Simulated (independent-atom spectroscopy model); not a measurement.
# Electron backscattering and penetration of CaGe₂

Material: CaGe₂, density 4.283 g/cm³ (from a DFT-relaxed cell). Monte Carlo simulation with 6000 electron tracks, free-atom Dirac elastic cross sections and the Joy-Luo stopping power; no straggling, secondaries or channelling.

Beam tilt 0° from the normal.

```tsv
beam (keV)	backscatter coefficient	mean exit energy / beam energy	depth holding 99 % of tracks (nm)	median deposition depth (nm)	radius holding 90 % of exits (nm)
2	0.31	0.69	59	18	28
5	0.30	0.69	230	71	120
20	0.29	0.69	2100	680	1200
```

Run: 0.81 s of CPU time on 1 thread of Intel(R) Xeon(R) Processor @ 2.60GHz (shared host), peak memory 0.87 GiB.
